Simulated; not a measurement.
# Pressure against volume: CaIn

```cif
data_structure
_symmetry_space_group_name_H-M 'Pm-3m'
_symmetry_Int_Tables_number 221
_cell_length_a 3.8434
_cell_length_b 3.8434
_cell_length_c 3.8434
_cell_angle_alpha 90.000
_cell_angle_beta 90.000
_cell_angle_gamma 90.000
_cell_volume 56.77
loop_
_atom_site_label
_atom_site_type_symbol
_atom_site_symmetry_multiplicity
_atom_site_Wyckoff_symbol
_atom_site_fract_x
_atom_site_fract_y
_atom_site_fract_z
_atom_site_occupancy
Ca1 Ca 1 a 0.00000 0.00000 0.00000 1
In1 In 1 b 0.50000 0.50000 0.50000 1
```

The runs use the primitive cell with vectors (3.843, 0.000, 0.000), (0.000, 3.843, 0.000), (0.000, 0.000, 3.843) Å, to which the k mesh refers.

It takes space group Pm-3m (No. 221, cubic). The conventional cell has a = 3.843 Å, b = 3.843 Å, c = 3.843 Å, α = 90.00°, β = 90.00°, γ = 90.00°. Ca (site symmetry m-3m) has 8 In at 3.33 Å as nearest neighbours. Around In (site symmetry m-3m) lie 8 Ca at 3.33 Å.

The cell is the one relaxed in the Materials Project (mp-20263), not relaxed further here; entries there can be hypothetical.

No spin–orbit coupling, which matters for the heavy atoms here.

Levels of theory: DFT, LDA, all-electron LAPW, scalar-relativistic; DFT, LDA, PAW with the program's default frozen-core files, scalar-relativistic.

For LAPW: a Γ-centred 9×9×9 k mesh, Fermi–Dirac smearing of 0.05 eV, basis error target 1 meV/atom, no spin polarisation. PAW takes a cutoff of 420 eV at this cell (files made with PBE, cores remade for this functional). The runs share mesh, smearing and spin set-up. Plane-wave (PAW) pressures include the program's estimate of the Pulay term.

The cell above is scaled evenly, with fractional coordinates and shape held.

```
V/V(cell)  V (Å³/atom)  P, LAPW (GPa)  P, PAW (GPa)
   0.9405       26.697          -1.10         -1.11
   0.9800       27.818          -2.55         -2.55
   1.0000       28.386          -3.16         -3.16
   1.0200       28.954          -3.69         -3.70
   1.0600       30.089          -4.58         -4.58
```

Cost: 10 timed runs behind this (inputs of 2 atoms) took 3.3 to 11 s of wall time each (median 5.8 s), on one thread (processor not recorded). The program was a development build.
